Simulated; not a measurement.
# Charge transition levels of the Sb on the P site in GaP, term by term

Theory: DFT PBE, scalar-relativistic, plane waves, PAW. (420 eV cutoff, 2×2×2 k-mesh, shifted by half a step, Gaussian smearing of 0.01 eV, collinear spin in charge +1, -1 alone)

Host crystal, relaxed:

```
Ga P
1.0
     0.00000    2.75256    2.75256
     2.75256    0.00000    2.75256
     2.75256    2.75256    0.00000
Ga P
1 1
Cartesian
  0.0000 0.0000 0.0000
  1.3763 1.3763 1.3763
```

The Sb on the P site was set at (0.250, 0.250, 0.250) of the host cell, in a supercell of 32 sites (667 Å³), relaxed at fixed cell in each charge q, from a start with the atoms near it displaced at random. The host's Kohn–Sham gap is 1.58 eV and its static dielectric constant 12.9 (mean). For each charge: the supercell's free energy over the neutral one with q electrons exchanged at the valence band top, F(q) − F(0) + qE_v; the image-charge term; and the term that aligns the potential far from the defect with the host's.

Spin-orbit coupling is left out, which matters for the bands and energies of heavy elements.

```tsv
q	F(q) − F(0) + qE_v (eV)	image charge (eV)	alignment (eV)
+1	0.032	0.185	0.218
0	0.000	0.000	0.000
-1	1.913	0.185	-0.349
```

Problem. Add the terms and find the levels between neighbouring charges, ε(q/q′) = [A(q′) − A(q)]/(q − q′), with and without the two corrections.

Solution. A(q): 0.436 eV for +1, 0.000 eV for 0, 1.749 eV for -1.
```csv
level,corrected (eV over E_v),uncorrected (eV)
(+1/0),-0.44,-0.03
(0/-1),1.75,1.91
```

As a check, a point charge in a simple cubic cell of this volume has q²αe²/(2εL) = 0.182 q² eV (e² = 14.40 eV Å, α = 2.837, L = 8.74 Å); the shape of the real cell can change it somewhat. The term grows as q², so it pushes donor levels down and acceptor levels up. The program doubts the alignment for q = +1, -1, so levels beside it are uncertain by about that term.

Problem. Which of these charges is lowest with the Fermi level at the valence band top, at mid-gap and at the conduction band bottom?

Solution. The line A(q) + qE_F that lies lowest gives the charge: 0 at E_F = 0.00 eV, 0 at E_F = 0.79 eV, 0 at E_F = 1.58 eV. (+1/0) and (0/-1) fall outside this Kohn–Sham gap, so the change of charge isn't reached within it; the real gap is usually wider and may hold a localised level, while a level that comes from a carrier in the host's bands only marks the band edge and moves with it. In charge +1, -1 the cell has partly filled levels, from a carrier spread over the host's bands, a defect level that the small cell broadens into a band, or a degenerate defect level, so the levels beside it are doubtful. In charge +1 the extra carrier may sit in the host's bands, sampled away from their edge; a term of -0.44 eV would put the level beside it at that edge (it also undoes corrections that don't apply to a spread carrier) and isn't included above. In charge -1 the extra carrier may sit in the host's bands, sampled away from their edge; a term of -0.17 eV would put the level beside it at that edge (it also undoes corrections that don't apply to a spread carrier) and isn't included above. Charges beyond those computed could lie lower near the band edges.

Problem. The neutral defect forms at 1.09 eV with atoms taken from and returned to the elements. What are the formation energies at those three Fermi levels, and what share of sites would hold the defect at 1200 K with E_F at mid-gap, if the host still stood at that temperature?

Solution. E_f = E_f(0) + A(q) + qE_F = 1.09, 1.09, 1.09 eV. In the dilute limit the share is exp(−E_f/k_BT) = exp(−1.089/0.1034) = 2.7×10⁻⁵, leaving out degeneracy and vibrational entropy. Both elements stand at their elemental potentials, a limit that the host or competing compounds often put out of reach. The small cell and the narrow Kohn–Sham gap leave errors of tenths of an eV or more, which change the share by orders of magnitude.

Time and hardware: 7 of the runs behind this (inputs of 2 to 32 atoms) took 5.6 s to 2 min of wall time each (median 28 s), on 1 to 4 threads of AMD EPYC 9R45 (Zen 5) or Arm Neoverse V1 (where recorded). Of these: PBE single point, 14 s on 4 threads; PBE relaxation (3 runs), 30 s to 2 min each on 4 threads. Launch command of the longest: `dft run input.yaml --threads 4 --pin off --max-ram 10240MiB --backend cpu --events-out ev --progress --plain --runs-dir out`. This isn't a like-for-like benchmark. Some machines were shared, so the times are rough. The program was a development build.
